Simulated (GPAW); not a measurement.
The system is K2S.

```
K S
1.0
     0.00000    3.70694    3.70694
     3.70694    0.00000    3.70694
     3.70694    3.70694    0.00000
K S
2 1
Direct
  0.25000 0.25000 0.25000
  0.75000 0.75000 0.75000
  0.00000 0.00000 0.00000
```

The cell is a database's computed one.

Base run:

| Item | Value |
| --- | --- |
| Program | GPAW 26.7.0 |
| Functional | TB-mBJ |
| Potentials or basis | GPAW PAW data sets for LDA (gpaw-data 1.2.1) |
| Cutoff | 600 eV |
| Basis | pw |
| k mesh | 6 × 6 × 6 |
| Occupations | fermi-dirac, width 0.05 eV |
| Spin | no spin polarisation |

Its results: band gap on the k mesh 4.90 eV, indirect (least direct gap 5.04 eV).

**Question.** The run is repeated on the same cell with these changes: functional from TB-mBJ to LDA; potentials or basis from GPAW PAW data sets for LDA (gpaw-data 1.2.1) to the program's PAW data sets (release 1.2.1) made for this functional. What comes out?

**Answer.** Band gap on the k mesh 2.10 eV, indirect (least direct gap 2.30 eV).

Caveats: a model potential gives levels but no total energy (some runs).

Wall time of the runs with 3 atoms in the input: LDA band structure, 1.7 min; TB-mBJ single point, 2.1 min. They ran on one thread of Intel Xeon 6975P-C (Granite Rapids). Each time covers all that its run computed. The hosts were shared with other jobs, which can slow a run.
